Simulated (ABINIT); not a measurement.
# ZrPRu (P-62m) in ABINIT: reference runs

How does ZrPRu come out in PBE? The cell is run as given.

All numbers are computed with ABINIT 10.8.3 (patched build); they aren't measurements. Logs are shortened: lines on timing, memory, paths and dates and some standing lists are left out, and cuts for length are marked. The log counts tension as positive stress, the text compression.

### Step 1. The crystal as given

Symmetry: P-62m, No. 189, hexagonal system. Conventional cell: a = 6.454 Å, b = 6.454 Å, c = 3.801 Å, α = 90.00°, β = 90.00°, γ = 120.00°. Around Ru (site symmetry m2m) lie 4 P at 2.47 to 2.49 Å and 2 Ru at 2.73 Å. Zr (site symmetry m2m) has 5 P at 2.68 to 2.72 Å and 6 Ru at 2.90 to 3.01 Å as nearest neighbours. P (site symmetry -62m) has 6 Ru at 2.47 Å and 3 Zr at 2.68 Å as nearest neighbours. P (site symmetry -6) is surrounded by 3 Ru at 2.49 Å and 6 Zr at 2.72 Å.

The cell is a database's computed one.

### Step 2. Single point, PBE

run.abi

```
# Pseudopotentials
pp_dirpath "./"
pseudos "Ru.GGA_PBE-JTH.xml, Zr.GGA_PBE-JTH.xml, P.GGA_PBE-JTH.xml"

# Structure
structure "poscar:POSCAR"
natom 9

# Plane-wave basis
ecut 20.0
pawecutdg 40.0

# k points
kptopt 1
ngkpt 5 5 7
nshiftk 1
shiftk 0.0 0.0 0.0

# Exchange and correlation
ixc 11

# Bands and occupations
nband 60
occopt 3
tsmear 0.05 eV

# SCF cycle
nstep 100
tolvrs 1.0e-9

# Output
iomode 3
prtwf 0
prteig 0
prtebands 0
enunit 1
prtden 1
prtvha 1
prtvclmb 1
prtpot 1
```

POSCAR

```
ZrPRu
1.0
    6.4543810399      0.0000000000      0.0000000000
   -3.2271905200      5.5896579463      0.0000000000
    0.0000000000      0.0000000000      3.8010485500
Ru Zr P
3 3 3
Direct
    0.0000000000      0.2443926900      0.5000000000  Ru
    0.2443926900      0.0000000000      0.5000000000  Ru
    0.7556073100      0.7556073100      0.5000000000  Ru
    0.0000000000      0.5840747800      0.0000000000  Zr
    0.5840747800      0.0000000000      0.0000000000  Zr
    0.4159252200      0.4159252200      0.0000000000  Zr
    0.0000000000      0.0000000000      0.0000000000  P
    0.3333333333      0.6666666667      0.5000000000  P
    0.6666666667      0.3333333333      0.5000000000  P
```

Potentials or basis: JTH PAW PBE v2.0.

Started as:

```console
abinit run.abi > log 2>&1
```

run.abo:

```text
.Version 10.8.3 of ABINIT
 Symmetries : space group P-6 2 m (#189); Bravais hP (primitive hexag.)
================================================================================
 Values of the parameters that define the memory need of the present run
     intxc =       0    ionmov =       0      iscf =      17    lmnmax =      18
     lnmax =       6     mgfft =      50  mpssoang =       3    mqgrid =    3008
     natom =       9  nloc_mem =       2    nspden =       1   nspinor =       1
    nsppol =       1      nsym =      12    n1xccc =       1    ntypat =       3
    occopt =       3   xclevel =       2
       mpw =        3974          nfft =       75000          nkpt =          20
 PAW method is used; the additional fine FFT grid is defined by:
   mgfftf=        72    nfftf =    233280
================================================================================
================================================================================

--------------------------------------------------------------------------------
------------- Echo of variables that govern the present computation ------------
--------------------------------------------------------------------------------
 -outvars: echo values of preprocessed input variables --------
            acell      1.0000000000E+00  1.0000000000E+00  1.0000000000E+00 Bohr
              amu      1.01070000E+02  9.12240000E+01  3.09737620E+01
             ecut      2.00000000E+01 Hartree
           enunit           1
              ixc          11
         kptrlatt        5    0    0      0    5    0      0    0    7
          kptrlen      5.02805853E+01
            natom           9
            nband          60
            ngfft          50      50      30
          ngfftdg          72      72      45
             nkpt          20
            nstep         100
             nsym          12
           ntypat           3
           occopt           3
        pawecutdg      4.00000000E+01 Hartree
         pawxcdev           0
        prtebands           0
           prteig           0
           prtpot           1
         prtvclmb           1
           prtvha           1
            prtwf           0
            rprim      1.2197012478E+01  0.0000000000E+00  0.0000000000E+00
                      -6.0985062389E+00  1.0562922656E+01  0.0000000000E+00
                       0.0000000000E+00  0.0000000000E+00  7.1829407508E+00
          spgroup         189
           tolvrs      1.00000000E-09
           tsmear      1.83746611E-03 Hartree
            typat      1  1  1  2  2  2  3  3  3
           useylm           1
           xangst     -7.8870177233E-01  1.3660715417E+00  1.9005242750E+00
                       1.5774035446E+00  4.1371779678E-16  1.9005242750E+00
                       2.4384887476E+00  4.2235864046E+00  1.9005242750E+00
                      -1.8849205930E+00  3.2647782353E+00  0.0000000000E+00
                       3.7698411859E+00  4.1371779678E-16  0.0000000000E+00
                       1.3422699270E+00  2.3248797110E+00  0.0000000000E+00
                       1.9903416146E-16  4.1371779678E-16  0.0000000000E+00
                      -3.3334040752E-11  3.7264386309E+00  1.9005242750E+00
                       3.2271905199E+00  1.8632193154E+00  1.9005242750E+00
            xcart     -1.4904303447E+00  2.5815010822E+00  3.5914703754E+00
                       2.9808606894E+00  7.8181332934E-16  3.5914703754E+00
                       4.6080758941E+00  7.9814215738E+00  3.5914703754E+00
                      -3.5619836898E+00  6.1695367265E+00  0.0000000000E+00
                       7.1239673795E+00  7.8181332934E-16  0.0000000000E+00
                       2.5365225490E+00  4.3933859295E+00  0.0000000000E+00
                       3.7612005487E-16  7.8181332934E-16  0.0000000000E+00
                      -6.2992207691E-11  7.0419484373E+00  3.5914703754E+00
                       6.0985062388E+00  3.5209742187E+00  3.5914703754E+00
             xred      6.7844498194E-17  2.4439269000E-01  5.0000000000E-01
                       2.4439269000E-01  7.4014868308E-17  5.0000000000E-01
                       7.5560731000E-01  7.5560731000E-01  5.0000000000E-01
                       6.7844498194E-17  5.8407478000E-01  0.0000000000E+00
                       5.8407478000E-01  7.4014868308E-17  0.0000000000E+00
                       4.1592522000E-01  4.1592522000E-01  0.0000000000E+00
                       6.7844498194E-17  7.4014868308E-17  0.0000000000E+00
                       3.3333333333E-01  6.6666666667E-01  5.0000000000E-01
                       6.6666666667E-01  3.3333333333E-01  5.0000000000E-01
            znucl       44.00000   40.00000   15.00000

================================================================================
[... 182 lines left out ...]
    6      1.34226992697132     2.32487971103958     0.00000000000000
    7      0.00000000000000     0.00000000000000     0.00000000000000
    8     -0.00000000003333     3.72643863086667     1.90052427500000
    9      3.22719051993333     1.86321931543333     1.90052427500000

 cartesian forces (hartree/bohr) at end:
    1     -0.00031848769863     0.00055163687560     0.00000000000000
    2      0.00063697539726     0.00000000000001    -0.00000000000000
    3     -0.00031848769863    -0.00055163687561    -0.00000000000000
    4     -0.00007975541329     0.00013814042799    -0.00000000000000
    5      0.00015951082657     0.00000000000000     0.00000000000000
    6     -0.00007975541329    -0.00013814042799     0.00000000000000
    7      0.00000000000000     0.00000000000000     0.00000000000000
    8      0.00000000000000     0.00000000000000     0.00000000000000
    9      0.00000000000000     0.00000000000000     0.00000000000000
 frms,max,avg= 2.1888134E-04 6.3697540E-04   0.000E+00  0.000E+00  0.000E+00 h/b

 cartesian forces (eV/Angstrom) at end:
    1     -0.01637729594041     0.02836630865902     0.00000000000000
    2      0.03275459188082     0.00000000000029    -0.00000000000000
    3     -0.01637729594041    -0.02836630865931    -0.00000000000000
    4     -0.00410118824639     0.00710346641407    -0.00000000000000
    5      0.00820237649279     0.00000000000007     0.00000000000000
    6     -0.00410118824639    -0.00710346641414     0.00000000000000
    7      0.00000000000000     0.00000000000000     0.00000000000000
    8      0.00000000000000     0.00000000000000     0.00000000000000
    9      0.00000000000000     0.00000000000000     0.00000000000000
 frms,max,avg= 1.1255331E-02 3.2754592E-02   0.000E+00  0.000E+00  0.000E+00 e/A
 length scales=  1.000000000000  1.000000000000  1.000000000000 bohr
              =  0.529177210544  0.529177210544  0.529177210544 angstroms
 Fermi (or HOMO) energy (eV) =  13.83062   Average Vxc (eV)= -12.36702
 Eigenvalues (   eV  ) for nkpt=  20  k points:
 kpt#   1, nband= 60, wtk=  0.00571, kpt=  0.0000  0.0000  0.0000 (reduced coord)
 -58.80207  -58.76501  -58.76501  -35.18619  -35.14502  -35.14502  -29.18995  -28.96279
 -28.96279  -28.79966  -28.79966  -28.75068  -28.71024  -28.66472  -28.66472  -13.55063
 -13.35206  -13.35206  -13.28286  -13.22390  -13.22390  -13.16654  -13.07599  -13.07599
   1.04280    2.17888    2.92738    7.69134    7.69134    7.83666    8.38092    8.38092
   8.91447    9.37349    9.69814    9.69814   10.37740   10.37740   10.91734   11.04290
  11.04290   11.54828   11.63557   11.63557   11.84168   11.84168   13.33528   13.71435
  13.71435   13.83944   14.28494   14.63377   14.63377   14.98003   15.27058   15.27058
  16.04139   16.52446   16.56616   16.90828
 prteigrs : prtvol=0 or 1, do not print more k-points.

--- !EnergyTerms
iteration_state     : {dtset: 1, }
comment             : Components of total free energy in Hartree
kinetic             :  7.95246736474992E+01
hartree             :  8.53361855839060E+01
xc                  : -3.91347054468073E+01
Ewald energy        : -3.62955401604087E+02
psp_core            :  1.54699082303288E+01
local_psp           : -2.86167070977142E+02
PAW spherical_terms :  5.79464600469726E+01
internal            : -4.49979950519330E+02
'-kT*entropy'       : -2.09721161427898E-03
total_energy        : -4.49982047730944E+02
total_energy_eV     : -1.22446353045642E+04
...

--- !EnergyTermsDC
iteration_state     : {dtset: 1, }
comment             : '"Double-counting" decomposition of free energy'
band_energy         : -3.06698875098175E+01
Ewald energy        : -3.62955401604087E+02
psp_core            :  1.54699082303288E+01
xc_dc               : -7.84623289585062E+01
PAW spherical_terms :  6.63775815505198E+00
internal            : -4.49979951687030E+02
'-kT*entropy'       : -2.09721161427898E-03
total_energy_dc     : -4.49982048898644E+02
total_energy_dc_eV  : -1.22446353363389E+04
...

--- !EnergyTermsWithPAWCore
iteration_state     : {dtset: 1, }
comment             : 'Components of total free energy, including PAW core contributions'
Total energy        : -2.54163386107305E+04
Total energy DC     : -2.54163386118982E+04
Total energy (eV)   : -6.91613806895226E+05
Total energy DC (eV): -6.91613806927001E+05
...

 Cartesian components of stress tensor (hartree/bohr^3)
  sigma(1 1)= -6.25349627E-05  sigma(3 2)=  0.00000000E+00
  sigma(2 2)= -6.25349630E-05  sigma(3 1)=  0.00000000E+00
  sigma(3 3)= -4.55286254E-05  sigma(2 1)=  1.48971145E-13

-Cartesian components of stress tensor (GPa)         [Pressure=  1.6731E+00 GPa]
- sigma(1 1)= -1.83984212E+00  sigma(3 2)=  0.00000000E+00
- sigma(2 2)= -1.83984213E+00  sigma(3 1)=  0.00000000E+00
- sigma(3 3)= -1.33949841E+00  sigma(2 1)=  4.38288239E-09

== END DATASET(S) ==============================================================
================================================================================

 -outvars: echo values of variables after computation  --------
            acell      1.0000000000E+00  1.0000000000E+00  1.0000000000E+00 Bohr
           etotal     -4.4998204890E+02
            fcart     -3.1848769863E-04  5.5163687560E-04  1.1389178947E-31
                       6.3697539726E-04  5.6978337980E-15 -1.7897281203E-31
                      -3.1848769863E-04 -5.5163687561E-04 -4.7183741353E-31
                      -7.9755413286E-05  1.3814042799E-04 -3.2540511278E-32
                       1.5951082657E-04  1.4268118283E-15  1.1389178947E-31
                      -7.9755413286E-05 -1.3814042799E-04  1.1389178947E-31
                       7.5291804975E-21  6.0233454027E-21  1.1389178947E-31
                       7.5291840297E-21  6.0233466263E-21  1.1389178947E-31
                       7.5291840297E-21  6.0233466263E-21  1.1389178947E-31
            rprim      1.2197012478E+01  0.0000000000E+00  0.0000000000E+00
                      -6.0985062389E+00  1.0562922656E+01  0.0000000000E+00
                       0.0000000000E+00  0.0000000000E+00  7.1829407508E+00
           strten     -6.2534962710E-05 -6.2534962960E-05 -4.5528625440E-05
                       0.0000000000E+00  0.0000000000E+00  1.4897114464E-13
           xangst     -7.8870177233E-01  1.3660715417E+00  1.9005242750E+00
                       1.5774035446E+00  4.1371779678E-16  1.9005242750E+00
                       2.4384887476E+00  4.2235864046E+00  1.9005242750E+00
                      -1.8849205930E+00  3.2647782353E+00  0.0000000000E+00
                       3.7698411859E+00  4.1371779678E-16  0.0000000000E+00
                       1.3422699270E+00  2.3248797110E+00  0.0000000000E+00
                       1.9903416146E-16  4.1371779678E-16  0.0000000000E+00
                      -3.3334040752E-11  3.7264386309E+00  1.9005242750E+00
                       3.2271905199E+00  1.8632193154E+00  1.9005242750E+00
             xred      6.7844498194E-17  2.4439269000E-01  5.0000000000E-01
                       2.4439269000E-01  7.4014868308E-17  5.0000000000E-01
                       7.5560731000E-01  7.5560731000E-01  5.0000000000E-01
                       6.7844498194E-17  5.8407478000E-01  0.0000000000E+00
                       5.8407478000E-01  7.4014868308E-17  0.0000000000E+00
                       4.1592522000E-01  4.1592522000E-01  0.0000000000E+00
                       6.7844498194E-17  7.4014868308E-17  0.0000000000E+00
                       3.3333333333E-01  6.6666666667E-01  5.0000000000E-01
                       6.6666666667E-01  3.3333333333E-01  5.0000000000E-01
 Calculation completed.
```

Run time: 8.4 min. Hardware: 1 thread of Intel Xeon, shared host; peak memory 0.33 GiB.

What came out:

```
Free energy                                           : -12244.6353 eV
Pressure                                              : 1.7 GPa
Largest force                                         : 0.033 eV/Å
Band gap on the k mesh                                : none (metal or under the smearing width)
Valence electrons inside the program's atomic spheres : Ru 13.80; Zr 9.06; P 1.55, 1.59
```

Forces on the atoms (eV/Å):
```
Ru  -0.016  0.028  0.000
Ru   0.033  0.000  0.000
Ru  -0.016 -0.028  0.000
Zr  -0.004  0.007  0.000
Zr   0.008  0.000  0.000
Zr  -0.004 -0.007  0.000
P    0.000  0.000  0.000
P    0.000  0.000  0.000
P    0.000  0.000  0.000
```
